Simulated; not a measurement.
How far is PAW off for TiNi?

```
Ti Ni
1.0
     3.01500    0.00000    0.00000
     0.00000    3.01500    0.00000
     0.00000    0.00000    3.01500
Ti Ni
1 1
Direct
  0.50000 0.50000 0.50000
  0.00000 0.00000 0.00000
```

Atom numbers follow the list: Ti1, Ni2.

The cell is COD entry 1100132, as deposited and not checked against the literature; nothing was relaxed.

All numbers are computed: DFT, PBE, PAW with the program's default frozen-core files, scalar-relativistic; DFT, PBE, all-electron LAPW, scalar-relativistic.

For PAW: a Γ-centred 12×12×12 k mesh, Fermi–Dirac smearing of 0.05 eV, cutoff 420 eV, spin-polarised from start moments Ni2 1.5 μB (the moments died away, and the run ended non-magnetic). LAPW targets a basis error of 1 meV/atom. The runs share mesh, smearing and spin set-up. Plane-wave (PAW) pressures include the program's estimate of the Pulay term.

Stress and pressure are positive in compression.

Levels count from the Fermi level.

PAW results:

| quantity | PAW |
| --- | --- |
| pressure (GPa) | -0.65 |
| highest filled level at M (eV) | -0.736 |
| lowest empty level at M (eV) | 0.414 |
| highest filled level at R (eV) | -1.231 |
| lowest empty level at R (eV) | 3.027 |
| highest filled level at X (eV) | -0.622 |
| lowest empty level at X (eV) | 0.614 |

Problem. What does LAPW (all electrons) give for the same quantities?

Solution. 
```json
{"quantity": "pressure (GPa)", "LAPW": "-0.71"}
{"quantity": "highest filled level at M (eV)", "LAPW": "-0.734"}
{"quantity": "lowest empty level at M (eV)", "LAPW": "0.412"}
{"quantity": "highest filled level at R (eV)", "LAPW": "-1.231"}
{"quantity": "lowest empty level at R (eV)", "LAPW": "3.026"}
{"quantity": "highest filled level at X (eV)", "LAPW": "-0.621"}
{"quantity": "lowest empty level at X (eV)", "LAPW": "0.613"}
```

Cost: of two timed runs behind this (inputs of 2 atoms), the shorter took 32 s of wall time and the longer 43 s, on one thread (processor not recorded). The program was a development build.
